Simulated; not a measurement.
**ZrB (Fm-3m)**

The calculation used DFT PBEsol, scalar-relativistic, plane waves, PAW.

Cutoff 420 eV; k points 14×14×14 on the computed 2-atom cell (Γ-centred); Gaussian smearing, width 0.10 eV; no spin polarisation.

The structure is relaxed at this level of theory with its symmetry kept. Whether it is the stable form of this composition wasn't checked.

```xyz
2
Lattice="0.0000 2.4311 2.4311 2.4311 0.0000 2.4311 2.4311 2.4311 0.0000" Properties=species:S:1:pos:R:3 pbc="T T T"
Zr    0.0000    0.0000    0.0000
B     2.4311    2.4311    2.4311
```

(1) Formation energy from the elements' standard states (uncorrected)?

(2) Density of states at the Fermi level?

(3) Löwdin character within 0.5 eV of the Fermi level?

(4) Bulk modulus?

(5) Its pressure derivative?

(6) Bader charges (e)?

Results:

(1) -0.401 eV/atom.

(2) 1.15 states/eV per cell.

(3) Zr 4d 54 %, B 2p 43 %.

(4) 169 GPa.

(5) 3.9.

(6) Zr (1 in the cell) 1.50, B (1 in the cell) -1.50.

Run times: 11 of the runs behind this (inputs of 2 to 12 atoms) took 0.59 to 16 s of wall time each (median 2.1 s), on 1 to 8 threads of AMD EPYC 7R43 (Zen 3) or Arm Neoverse V1 (where recorded). Some hosts were shared with other jobs. The program was a development build.
